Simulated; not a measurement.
Bi2SO2:

```
Bi S O
1.0
     3.87730    0.00000    0.00000
     0.00000   11.96369    0.00000
     0.00000    0.00000    3.84260
Bi S O
4 2 4
Direct
  0.08066 0.35612 0.00000
  0.91934 0.64388 0.00000
  0.58066 0.14388 0.50000
  0.41934 0.85612 0.50000
  0.50000 0.50000 0.50000
  0.00000 0.00000 0.00000
  0.05900 0.24911 0.50000
  0.94100 0.75089 0.50000
  0.55900 0.25089 0.00000
  0.44100 0.74911 0.00000
```

The cell comes from a database or a generator and needn't be the stable form of this composition.

Base run:

* Program: an electronic-structure code
* Functional: r2SCAN
* Potentials or basis: built-in PAW
* Cutoff: 500 eV
* Density cutoff: 2000 eV
* k mesh: 6 × 2 × 6
* Occupations: fixed
* Spin: no spin polarisation

Its results: band gap on the k mesh 1.20 eV, indirect (least direct gap 1.57 eV); largest force 0.077 eV/Å.

Q: The run is repeated on the same cell with these changes: functional from r2SCAN to HSE06; cutoff from 500 eV to 420 eV; density cutoff from 2000 eV to 1680 eV; level from r2scan to hse06. What comes out?

A: Band gap on the k mesh 1.54 eV, indirect (least direct gap 1.94 eV); largest force 0.250 eV/Å.

Caveats: spin-orbit coupling is left out, which as a rule narrows the gap of such compounds by several tenths of an eV; the PAW data sets come from PBE, with cores solved anew for the run's functional, which leaves a small shift of forces and pressure.

Not every run made on this cell is shown here.

Wall-clock times with 10 atoms in the input: r2SCAN band structure, 21 s on 2 threads; HSE06 band structure, 1.9 min on one NVIDIA H100 GPU, with 2 threads. They ran on 2 threads of AMD EPYC 7R13 (Zen 3), plus one NVIDIA H100 GPU for one of the runs. Each time covers all that its run computed. The hosts were shared with other jobs. The program was a development build.
